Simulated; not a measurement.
ScIn3: frozen-core PAW against all-electron methods

```
Sc In
1.0
     4.46000    0.00000    0.00000
     0.00000    4.46000    0.00000
     0.00000    0.00000    4.46000
Sc In
1 3
Direct
  0.00000 0.00000 0.00000
  0.00000 0.50000 0.50000
  0.50000 0.00000 0.50000
  0.50000 0.50000 0.00000
```

Atom numbers follow the list: Sc1, In2, In3, In4.

The cell is COD entry 1539387, as deposited and not checked against the literature; nothing was relaxed.

No spin–orbit coupling, which matters for the heavy atoms here.

Levels of theory: DFT, PBE, PAW with the program's default frozen-core files, scalar-relativistic; DFT, PBE, all-electron PAW with datasets made for the crystal, scalar-relativistic; DFT, PBE, all-electron LAPW, scalar-relativistic.

For PAW: a Γ-centred 8×8×8 k mesh, Fermi–Dirac smearing of 0.08 eV, cutoff 420 eV, no spin polarisation. The crystal-made all-electron datasets (AE datasets) take a cutoff of 260 eV at this cell. LAPW targets a basis error of 1 meV/atom. The runs share mesh, smearing and spin set-up. Plane-wave (PAW) pressures include the program's estimate of the Pulay term.

Stress and pressure are positive in compression.

Spin–orbit coupling is left out, which moves gradients at and beside heavy atoms by some per cent and at worst by a factor of two.

In a metal, gradients converge slowly with the k mesh: the values move by tens of per cent from one mesh to another, at times in sign, so only the comparison on one mesh counts.

Levels count from the Fermi level.

```json
{"quantity": "pressure (GPa)", "PAW": "3.35", "AE datasets": "3.36", "LAPW": "3.36"}
{"quantity": "highest filled level at Γ (eV)", "PAW": "-1.993", "AE datasets": "-1.992", "LAPW": "-1.992"}
{"quantity": "lowest empty level at Γ (eV)", "PAW": "1.341", "AE datasets": "1.341", "LAPW": "1.341"}
{"quantity": "highest filled level at X (eV)", "PAW": "-0.947", "AE datasets": "-0.947", "LAPW": "-0.947"}
{"quantity": "lowest empty level at X (eV)", "PAW": "1.225", "AE datasets": "1.226", "LAPW": "1.226"}
{"quantity": "highest filled level at M (eV)", "PAW": "-0.391", "AE datasets": "-0.391", "LAPW": "-0.391"}
{"quantity": "lowest empty level at M (eV)", "PAW": "1.109", "AE datasets": "1.110", "LAPW": "1.110"}
{"quantity": "field gradient Vzz at In2 (10²¹ V/m²)", "PAW": "10.21", "AE datasets": "10.24", "LAPW": "–"}
```

PAW's pressure differs from the LAPW value by about 0.01 GPa or less. Datasets made for the crystal and LAPW share parts of one code, so their agreement isn't an independent check.

Cost: 3 timed runs behind this (inputs of 4 atoms) needed 22 to 53 s of wall time each, on one thread of Arm Neoverse V2. Launch command: `dft run input.yaml --threads 1 --pin off --max-ram 4096MiB --backend cpu --events-out ev --progress --plain --runs-dir out`. The hosts were shared, so the times are rough. The program was a development build.
